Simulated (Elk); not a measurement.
Crystal: Si.

```
Si
1.0
     0.00000    2.72185    2.72185
     2.72185    0.00000    2.72185
     2.72185    2.72185    0.00000
Si
2
Direct
  0.50000 0.50000 0.50000
  0.75000 0.75000 0.75000
```

Base run:

| Property | Result |
| --- | --- |
| Program | Elk 11.2.3 (patched build) |
| Functional | PBEsol |
| Potentials or basis | APW+lo |
| rgkmax | 8 |
| k mesh | 8 × 8 × 8 |
| Occupations | fermi-dirac, width 0.05 eV |
| Spin | no spin polarisation |

Its results: band gap on the k mesh 0.52 eV, indirect (least direct gap 2.52 eV).

Question: The run is repeated on the same cell with these changes: functional from PBEsol to TB-mBJ. What comes out?

Answer: Band gap on the k mesh 1.29 eV, indirect (least direct gap 3.22 eV).

Caveats: this is a model potential without an energy functional, so only levels have meaning (some runs).

A k mesh can miss the band edges.

Not every run made on this cell is shown here.

Wall time of the runs with 2 atoms in the input: PBEsol band structure, 6.5 s on 4 threads; TB-mBJ band structure, 29 s on 2 threads. They ran on Arm Neoverse V1. Launch command of the longer: `OMP_NUM_THREADS=2 elk`. This isn't a like-for-like benchmark. The hosts were shared with other jobs.
